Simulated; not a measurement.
Level of theory: DFT PBE, scalar-relativistic, plane waves, PAW. Settings: cutoff 420 eV, Γ-centred meshes spaced at most about 0.3 Å⁻¹, and about 0.25 Å⁻¹ or finer for metals (2π included), Gaussian smearing. No spin polarisation.

Each guess is relaxed in cell and atoms at zero pressure, on a coarse mesh first where it starts far from rest and then on a converged one. The steps can't lower the symmetry of the start, but it can rise. Energies are static (0 K, no zero-point motion).

This guess for Ga3Pt2 isn't its lowest structure:

```
Ga Pt
1.0
     4.07355    0.00000    0.00000
    -2.03678    3.52780    0.00000
     0.00000    0.00000    6.82942
Ga Pt
3 2
Direct
  0.00000 0.00000 0.11565
  0.33333 0.66667 0.89378
  0.66667 0.33333 0.89378
  0.33333 0.66667 0.35963
  0.66667 0.33333 0.35963
```

**Question.** What does it relax into?

**Answer.** P6mm at 19.6 Å³/atom → P6/mmm at 19.4 Å³/atom. Conventional cell: a = 4.696 Å, c = 5.069 Å. Ga on a site of symmetry 6/mmm is surrounded by 6 Pt at 2.71 Å; Ga on a site of symmetry -6m2 is surrounded by 2 Pt at 2.53 Å and 3 Ga at 2.71 Å; Pt is surrounded by 2 Ga at 2.53 Å, 3 Ga at 2.71 Å and 3 Pt at 2.71 Å.

```cif
data_structure
_symmetry_space_group_name_H-M 'P6/mmm'
_symmetry_Int_Tables_number 191
_cell_length_a 4.6961
_cell_length_b 4.6961
_cell_length_c 5.0691
_cell_angle_alpha 90.000
_cell_angle_beta 90.000
_cell_angle_gamma 120.000
_cell_volume 96.81
loop_
_atom_site_label
_atom_site_type_symbol
_atom_site_symmetry_multiplicity
_atom_site_Wyckoff_symbol
_atom_site_fract_x
_atom_site_fract_y
_atom_site_fract_z
_atom_site_occupancy
Ga1 Ga 1 a 0.00000 0.00000 0.00000 1
Ga2 Ga 2 d 0.33333 0.66667 0.50000 1
Pt1 Pt 2 c 0.33333 0.66667 0.00000 1
```

**Question.** Compare it with the lowest Ga3Pt2 structure at this level.

**Answer.** It lies 0.37 eV/atom above the lowest of the 4 forms computed, a structure that the Crystallography Open Database (COD) lists. Space group P-3m1 (No. 164), trigonal, a = 4.300 Å, c = 5.309 Å. Ga on a site of symmetry -3m has 6 Pt at 2.63 Å and 6 Ga at 3.12 Å; Ga on a site of symmetry 3m is surrounded by 5 Pt at 2.54–2.77 Å, 3 Ga at 2.91 Å and 3 Ga at 3.12 Å; Pt has 8 Ga at 2.54–2.77 Å and 3 Pt at 3.04 Å. That form has 17.0 Å³/atom and no gap on its mesh, nor has the guess's end. Counting all near atoms (those within 1.25 times the shortest distance at each site; a plus sign parts nearer from farther groups; a slash parts the counts of unlike sites), the guess's end has Ga 5/6, Pt 8 and the lowest form has Ga 11/6+6, Pt 11.

Spin–orbit coupling, which can matter for Pt, is left out. Some structure types and database cells were kept out of the candidates from the start, so a known form may be missing.
